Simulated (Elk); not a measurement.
# PrZn: computed DOS

```
CELL_PARAMETERS angstrom
3.67800 0.00000 0.00000
0.00000 3.67800 0.00000
0.00000 0.00000 3.67800
ATOMIC_POSITIONS crystal
Pr 0.00000 0.00000 0.00000
Zn 0.50000 0.50000 0.50000
```

The cell comes from COD entry 1538181, which wasn't checked; take it as a given geometry. It is an old determination, and later ones may differ.

Semilocal functionals without a Hubbard term describe localised f shells poorly; where the shell is localised, the real material differs.

Runs of this kind can end on a higher state of the open shell or of the magnetic order, so this needn't be the ground state of the method.

Spin–orbit coupling is left out, though it moves levels of the heavy atoms by tenths of an eV or more.

Level of theory: DFT, PBE, all-electron APW+lo, Dirac cores, scalar-relativistic bands in Elk 11.2.3 with local patches.

Sampling and basis: a Γ-centred 8×8×8 k mesh, Fermi–Dirac smearing of 0.0272 eV, R·Kmax = 8 on the mean sphere radius, lmax = 10, spin-polarised from start moments Pr1 up, ending with a cell moment of 2.73 μB; no run of a second program bears this one out, and levels, gaps and moments can depend on Elk's basis and start.

**Question.** Which of the resolved shells contributes most within 0.3 eV of the Fermi level?

**Answer.** Pr f, with 75 % of all states there; Pr d follows with 7 %.

**Question.** Where is the centre of the filled Pr f states between -15 eV and the top of the filled states?

**Answer.** -0.31 eV from the Fermi level.

**Question.** Tabulate the density of states.

**Answer.** States per eV and cell, averaged over 0.4 eV, from -7.4 to 6.6 eV, with energies (bin centres) from the Fermi level; empty bins are left out. The partial columns, the largest 4 alone, are parts inside the muffin-tin spheres by angular momentum, or the part between the spheres (interstitial), summed over atoms of an element and both spins.
| E (eV) | spin-up | spin-down | Pr f | Zn d | interstitial | Pr d |
| --- | --- | --- | --- | --- | --- | --- |
| -7.4 | 0.00 | 0.00 | 0.00 | 0.00 | 0.00 | 0.00 |
| -7.0 | 8.09 | 7.88 | 0.01 | 15.38 | 0.49 | 0.04 |
| -6.6 | 4.88 | 5.09 | 0.01 | 9.63 | 0.29 | 0.02 |
| -6.2 | 0.03 | 0.00 | 0.00 | 0.00 | 0.02 | 0.00 |
| -5.8 | 0.07 | 0.04 | 0.00 | 0.00 | 0.06 | 0.00 |
| -5.4 | 0.12 | 0.08 | 0.00 | 0.00 | 0.11 | 0.00 |
| -5.0 | 0.17 | 0.13 | 0.00 | 0.00 | 0.16 | 0.00 |
| -4.7 | 0.25 | 0.19 | 0.00 | 0.00 | 0.22 | 0.01 |
| -4.3 | 0.64 | 0.31 | 0.01 | 0.02 | 0.46 | 0.05 |
| -3.9 | 0.93 | 0.86 | 0.01 | 0.04 | 0.82 | 0.15 |
| -3.5 | 0.30 | 0.76 | 0.01 | 0.02 | 0.48 | 0.10 |
| -3.1 | 0.07 | 0.17 | 0.00 | 0.00 | 0.11 | 0.03 |
| -2.7 | 0.03 | 0.05 | 0.00 | 0.00 | 0.04 | 0.01 |
| -2.3 | 0.07 | 0.02 | 0.00 | 0.00 | 0.05 | 0.01 |
| -2.0 | 0.24 | 0.06 | 0.01 | 0.00 | 0.17 | 0.04 |
| -1.6 | 0.59 | 0.21 | 0.03 | 0.01 | 0.44 | 0.14 |
| -1.2 | 1.08 | 0.51 | 0.10 | 0.02 | 0.85 | 0.28 |
| -0.8 | 1.01 | 0.98 | 0.24 | 0.03 | 0.99 | 0.34 |
| -0.4 | 2.71 | 0.90 | 1.87 | 0.04 | 0.96 | 0.41 |
| 0.0 | 7.30 | 0.71 | 6.04 | 0.05 | 1.10 | 0.52 |
| 0.4 | 4.36 | 1.09 | 3.91 | 0.04 | 0.84 | 0.45 |
| 0.7 | 4.87 | 0.80 | 4.37 | 0.03 | 0.68 | 0.44 |
| 1.1 | 1.57 | 2.10 | 2.38 | 0.02 | 0.64 | 0.46 |
| 1.5 | 1.23 | 8.70 | 7.60 | 0.03 | 1.17 | 0.82 |
| 1.9 | 1.10 | 6.55 | 5.71 | 0.02 | 0.91 | 0.69 |
| 2.3 | 1.07 | 2.14 | 1.55 | 0.03 | 0.70 | 0.69 |
| 2.7 | 0.67 | 1.33 | 0.58 | 0.03 | 0.57 | 0.62 |
| 3.1 | 0.89 | 1.24 | 0.41 | 0.05 | 0.67 | 0.77 |
| 3.4 | 1.06 | 0.72 | 0.18 | 0.05 | 0.59 | 0.78 |
| 3.8 | 0.65 | 1.05 | 0.13 | 0.05 | 0.56 | 0.82 |
| 4.2 | 0.48 | 0.94 | 0.08 | 0.04 | 0.46 | 0.73 |
| 4.6 | 0.44 | 0.60 | 0.04 | 0.03 | 0.34 | 0.50 |
| 5.0 | 0.49 | 0.52 | 0.05 | 0.03 | 0.34 | 0.42 |
| 5.4 | 0.63 | 0.50 | 0.06 | 0.02 | 0.37 | 0.44 |
| 5.8 | 0.83 | 0.53 | 0.07 | 0.02 | 0.41 | 0.57 |
| 6.1 | 0.59 | 0.76 | 0.06 | 0.02 | 0.38 | 0.62 |
| 6.5 | 0.88 | 0.70 | 0.05 | 0.02 | 0.42 | 0.78 |

The Elk run behind this (2 atoms in its input) needed 4.3 min of wall time on one thread of Arm Neoverse N1. Launch command: `OMP_NUM_THREADS=1 elk`. The host was shared with other jobs.
